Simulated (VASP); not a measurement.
The system is SnS.

```
Sn S
1.0
     0.00000    2.90000    2.90000
     2.90000    0.00000    2.90000
     2.90000    2.90000    0.00000
Sn S
1 1
Direct
  0.50000 0.50000 0.50000
  0.00000 0.00000 0.00000
```

Measurements of this composition are mostly on another form, of space group No. 62.

- Program: VASP 6.6.1
- Task: relaxation of cell and atoms
- Functional: PBEsol
- Dispersion: D3(BJ)
- Potentials or basis: VASP PAW PBE potentials, release 64 (Sn_d, S)
- Cutoff: 520 eV
- k mesh: 10 × 10 × 10
- Occupations: gaussian, width 0.02 eV
- Spin: no spin polarisation

At the start: pressure -3.7 GPa; volume 24.39 Å³/atom.

How do energy, volume and symmetry change on relaxing?

Over 3 steps the energy falls by 18.7 meV/atom and the volume is 22.87 Å³/atom (-6.2 %); space group Fm-3m (No. 225, to 0.05 Å).

Step by step:
```
step  energy change (eV)  largest force (eV/Å)  pressure (GPa)  volume (Å³)
   1              0.0000                0.0000           -3.74        48.78
   2             -0.0339                0.0000            1.31        44.87
   3             -0.0373                0.0000            0.01        45.73
```

Final structure:
```xyz
2
Lattice="0.0000 2.8384 2.8384 2.8384 0.0000 2.8384 2.8384 2.8384 0.0000" Properties=species:S:1:pos:R:3 pbc="T T T"
Sn    2.8384    2.8384    2.8384
S     0.0000    0.0000    0.0000
```

Caveat: the PAW data sets were made with another functional, which shifts forces and pressure a little.

The PBEsol+D3(BJ) cell relaxation behind this (2 atoms in its input) took 24 s of wall time on one MPI rank of Intel Xeon 6975P-C (Granite Rapids). Launch command: `mpirun -np 1 vasp_std > vasp.out`. The host was shared with other jobs, which can slow a run.
